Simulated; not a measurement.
## Ni₃Sn: how the energy converges with the cutoff

Ni₃Sn, P1, a = 4.186 Å, b = 4.168 Å, c = 4.206 Å, α, β, γ = 61.2°, 60.2°, 60.3°. The program: PBE, PAW, cutoff varied, Γ-centred 8×8×8 mesh on 4 atoms, Gaussian smearing 0.10 eV; no spin polarisation. Single points at one geometry with displaced atoms, the cutoff alone changed; ΔE is the energy at zero smearing over the run at 600 eV. The runs up to 350 eV lie under the cutoff recommended for these PAW datasets.

| cutoff (eV) | ΔE (meV/atom) |
| --- | --- |
| 200 | 12602.31 |
| 250 | 1909.30 |
| 300 | 214.57 |
| 350 | 15.74 |
| 420 | ? |

Assume ΔE falls exponentially with the cutoff, fit y = ln ΔE against x, the cutoff in eV, to the other rows, and predict the missing value.

y = 9.442, 7.554, 5.369, 2.756. Means x = 275.0, y = 6.2803; Σ(Δx)² = 12500, ΣΔxΔy = -556.1; the slope is their ratio. y = 18.51 − 0.04449 x, a factor of ten per 52 eV. At 420 eV this gives ΔE = 0.84 meV/atom. The run gave 2.44, a ratio of 0.34. Between neighbouring rows the decay runs from a factor of ten per 44 eV to one per 86 eV, so one exponential is only a rough guide. The fast fall gives way to a slow tail, so a fit to low cutoffs promises convergence too early.

Cost: 6 runs of about 3.4 core-minutes in all, on Intel Xeon Platinum 8375C (Ice Lake) (shared hosts).